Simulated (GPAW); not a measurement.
Crystal: BN.

```
N B
1.0
     0.00000    1.81300    1.81300
     1.81300    0.00000    1.81300
     1.81300    1.81300    0.00000
N B
1 1
Direct
  0.25000 0.25000 0.25000
  0.00000 0.00000 0.00000
```

The cell is a database's computed one.

| Property | Result |
| --- | --- |
| Program | GPAW 26.7.0 |
| Task | relaxation of cell and atoms |
| Functional | PBEsol |
| Dispersion | D3 |
| Potentials or basis | PAW data sets generated in the run's folder for this functional |
| Cutoff | 800 eV |
| Basis | pw |
| k mesh | 13 × 13 × 13 |
| Occupations | fermi-dirac, width 0.05 eV |
| Spin | no spin polarisation |

At the start: pressure -9.8 GPa; volume 5.96 Å³/atom.

**Question.** Where does the relaxation end?

**Answer.** Over 3 steps the energy falls by 3.5 meV/atom and the volume is 5.80 Å³/atom (-2.6 %); space group F-43m (No. 216, to 0.05 Å).

The path:
```
step  energy change (eV)  largest force (eV/Å)  pressure (GPa)  volume (Å³)
   1              0.0000                0.0000           -9.80        11.92
   2             -0.0041                0.0000           -6.95        11.83
   3             -0.0069                0.0000            0.14        11.61
```

Final structure:
```
N B
1.0
     0.00000    1.79714    1.79714
     1.79714    0.00000    1.79714
     1.79714    1.79714    0.00000
N B
1 1
Direct
  0.25000 0.25000 0.25000
  0.00000 0.00000 0.00000
```

Caveat: the real-space grid changes only in steps as the cell moves.

Cost: the PBEsol+D3 cell relaxation behind this (2 atoms in its input) took 1.7 min of wall time on one thread of Intel Xeon at 2.5 GHz (Skylake/Cascade Lake). The host was shared with other jobs, which can slow a run.
